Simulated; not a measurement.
GaN: symmetry broken, then relaxed

Computed with DFT PBE, scalar-relativistic, plane waves, PAW. The runs took a 420 eV cutoff, a Γ-centred 12×12×4 mesh and Gaussian smearing (0.05 eV). No spin polarisation. Energies are free energies at this smearing, counted from the undisturbed cell; pressure is positive in compression.

The starting cell (relaxed at this level):

```
CELL_PARAMETERS angstrom
3.21843 0.00000 0.00000
-1.60921 2.78724 0.00000
0.00000 0.00000 5.24303
ATOMIC_POSITIONS crystal
Ga 0.33333 0.66667 0.99913
Ga 0.66667 0.33333 0.49913
N 0.33333 0.66667 0.37587
N 0.66667 0.33333 0.87587
```

The atoms are displaced (Å, in the unstrained cell):

```
atom ux uy uz
 Ga1   0.212  -0.136   0.308
 Ga2  -0.116  -0.095   0.013
  N3   0.075   0.033  -0.138
  N4  -0.171   0.197  -0.183
```

Cell and atoms are then relaxed.

Problem. Does the relaxation return to the undisturbed structure?

Solution. Yes (up to a choice of domain or origin): same space group and volume, and an energy 0.0 meV/atom from it. The disturbance itself cost 889.9 meV/atom. The final space group reads P6_3mc (tolerance 0.05 Å) and the volume changes by 0.00 %.

Final structure:

```yaml
crystal:
  lattice:
    - [3.21841, 0.00000, -0.00001]
    - [-1.60921, 2.78722, 0.00001]
    - [-0.00002, 0.00000, 5.24301]
  atoms:
    - { symbol: Ga, position: [0.33333, 0.66667, 0.99914] }
    - { symbol: Ga, position: [0.66667, 0.33333, 0.49914] }
    - { symbol: N, position: [0.33334, 0.66667, 0.37586] }
    - { symbol: N, position: [0.66667, 0.33334, 0.87586] }
```

The relaxation, step by step (energy from the first step; small jumps at an unchanged geometry come where the plane waves are selected anew for the new cell):

```
step  ΔE (meV/atom) largest force component (eV/Å) pressure (GPa)
   1            0.0                          14.827           27.47
   2         -509.5                           6.246           12.46
   3         -849.9                           1.966            5.76
   4         -889.7                           0.041            1.11
   5         -889.9                           0.002            0.05
   6         -889.9                           0.002            0.07
   7         -889.8                           0.000            0.00
   8         -889.9                           0.000            0.00
```

Frames along the relaxation (Å, eV/Å):

```xyz
4
Lattice="3.218 0.000 0.000 -1.609 2.787 0.000 0.000 0.000 5.243" Properties=species:S:1:pos:R:3:forces:R:3 pbc="T T T" step=1
Ga    0.212    1.723    5.546   -1.154   -0.117  -14.827
Ga    1.493    0.834    2.630    0.799    0.432    0.797
N     0.075    1.892    1.833   -1.993    0.769   12.084
N     1.439    1.126    4.410    2.348   -1.085    1.947
4
Lattice="3.234 0.037 -0.105 -1.585 2.783 0.087 -0.170 0.064 5.183" Properties=species:S:1:pos:R:3:forces:R:3 pbc="T T T" step=2
Ga    0.036    1.872    5.353   -1.679    1.024   -6.201
Ga    1.444    0.895    2.619    0.497    0.459   -1.492
N    -0.044    1.936    1.826   -1.098   -0.154    6.246
N     1.394    1.115    4.420    2.280   -1.330    1.447
4
Lattice="3.199 -0.006 0.007 -1.604 2.777 -0.015 0.011 -0.023 5.174" Properties=species:S:1:pos:R:3:forces:R:3 pbc="T T T" step=3
Ga    0.038    1.824    5.217   -0.590    0.234   -1.964
Ga    1.591    0.901    2.606    0.137    0.135   -0.621
N     0.007    1.840    1.879   -0.143   -0.105    1.966
N     1.582    0.914    4.508    0.595   -0.264    0.619
4
Lattice="3.208 -0.003 -0.002 -1.606 2.779 0.002 -0.003 0.001 5.246" Properties=species:S:1:pos:R:3:forces:R:3 pbc="T T T" step=4
Ga   -0.005    1.854    5.245    0.007   -0.008   -0.030
Ga    1.601    0.924    2.621    0.007    0.011   -0.039
N    -0.002    1.851    1.969   -0.008   -0.006    0.027
N     1.599    0.926    4.590   -0.005    0.003    0.041
4
Lattice="3.218 0.000 0.000 -1.609 2.787 0.000 0.000 0.000 5.241" Properties=species:S:1:pos:R:3:forces:R:3 pbc="T T T" step=5
Ga    0.000    1.858    5.237    0.002    0.000    0.001
Ga    1.609    0.929    2.616    0.001    0.000    0.002
N     0.000    1.858    1.970   -0.001    0.000   -0.001
N     1.609    0.929    4.591   -0.001    0.000   -0.001
4
Lattice="3.218 0.000 0.000 -1.609 2.787 0.000 0.000 0.000 5.241" Properties=species:S:1:pos:R:3:forces:R:3 pbc="T T T" step=6
Ga    0.000    1.858    5.237    0.002    0.000    0.001
Ga    1.609    0.929    2.616    0.001    0.000    0.002
N     0.000    1.858    1.970   -0.001    0.000   -0.001
N     1.609    0.929    4.591   -0.001    0.000   -0.001
4
Lattice="3.218 0.000 0.000 -1.609 2.787 0.000 0.000 0.000 5.243" Properties=species:S:1:pos:R:3:forces:R:3 pbc="T T T" step=7
Ga    0.000    1.858    5.238    0.000    0.000    0.000
Ga    1.609    0.929    2.617    0.000    0.000    0.000
N     0.000    1.858    1.971    0.000    0.000    0.000
N     1.609    0.929    4.592    0.000    0.000    0.000
4
Lattice="3.218 0.000 0.000 -1.609 2.787 0.000 0.000 0.000 5.243" Properties=species:S:1:pos:R:3:forces:R:3 pbc="T T T" step=8
Ga    0.000    1.858    5.238    0.000    0.000    0.000
Ga    1.609    0.929    2.617    0.000    0.000    0.000
N     0.000    1.858    1.971    0.000    0.000    0.000
N     1.609    0.929    4.592    0.000    0.000    0.000
```

Wall times with 4 atoms in the input, where recorded: PBE single point (2 runs), 2.6 to 26 s each on 1 to 2 threads; PBE cell relaxation, 4.4 min on one thread. They ran on Arm Neoverse V2 or virtual AMD Turin (Zen 5). Launch command of the longest: `dft run input.yaml --threads 1 --pin off --max-ram 2560MiB --backend cpu --events-out ev --progress --plain --runs-dir out`. Each time covers all that its run computed. The hosts were shared, and the program was a development build.
